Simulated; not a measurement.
VO2:

```
CELL_PARAMETERS angstrom
2.51207 -1.53360 0.00000
2.51207 1.53360 0.00000
-1.55291 0.00000 4.80323
ATOMIC_POSITIONS crystal
V 0.00000 0.00000 0.00000
O 0.26167 0.26167 0.79892
O 0.73833 0.73833 0.20108
```

The cell comes from a database or a generator and needn't be the stable form of this composition.

```yaml
Program: an electronic-structure code
Task: relaxation of cell and atoms
Functional: PBE
Potentials_or_basis: built-in PAW
Cutoff: "420 eV (not typed: the program's choice for these potentials)"
k_mesh: 10 × 10 × 6
Occupations: fermi-dirac, width 0.05 eV
Spin: collinear spin, ferromagnetic start
Starting_moments: "[2.0, 0.0, 0.0] μB"
Hubbard_terms: V d U = 1 eV
```

At the start: volume 12.34 Å³/atom.

Question: Where does the relaxation end?

Answer: It ends after 24 steps and the volume is 13.35 Å³/atom (+8.2 %); space group C2/m (No. 12, to 0.05 Å); moment 1.00 μB per cell.

The path:
```csv
step,energy change (eV),largest force (eV/Å),volume (Å³)
1,0.0000,0.5201,37.01
2,-0.0256,0.2032,37.14
3,-0.0289,0.0541,37.38
4,-0.0295,0.0088,37.29
5,-0.0295,0.0044,37.29
6,-0.0327,0.0045,37.29
7,-0.0319,0.0146,37.70
8,-0.0297,0.0108,38.22
9,-0.0296,0.0002,38.23
10,-0.0351,0.0006,38.23
11,-0.0337,0.0019,38.64
12,-0.0325,0.0019,38.91
13,-0.0361,0.0023,38.91
14,-0.0346,0.0036,39.29
15,-0.0344,0.0024,39.33
16,-0.0342,0.0007,39.38
17,-0.0365,0.0007,39.38
18,-0.0353,0.0009,39.66
19,-0.0366,0.0011,39.66
20,-0.0357,0.0013,39.89
21,-0.0367,0.0014,39.89
22,-0.0361,0.0008,40.06
23,-0.0368,0.0008,40.06
24,-0.0368,0.0008,40.06
```

Final structure:
```
V O
1.0
     2.47790   -1.51519    0.01679
     2.47790    1.51519    0.01679
    -1.49968    0.00000    5.32445
V O
1 2
Cartesian
  0.0000 0.0000 0.0000
  0.1178 0.0000 4.3803
  3.3383 0.0000 0.9777
```

Caveat: the magnetic or orbital state may not be the lowest; the plane-wave basis is chosen anew once the cell has moved, so the energies of steps on either side of that aren't comparable; the pressure holds a Pulay correction of +0.6 GPa for the finite cutoff.

Time and hardware: the PBE+U cell relaxation behind this (3 atoms in its input) took 3.6 min of wall time on 2 threads of Arm Neoverse V1, with a peak memory of 0.56 GiB. The command was `dft run input.yaml --threads 2 --pin off --max-ram 5120MiB --backend cpu --events-out ev --progress --plain --runs-dir out`. The host was shared, so the time is rough. The program was a development build.
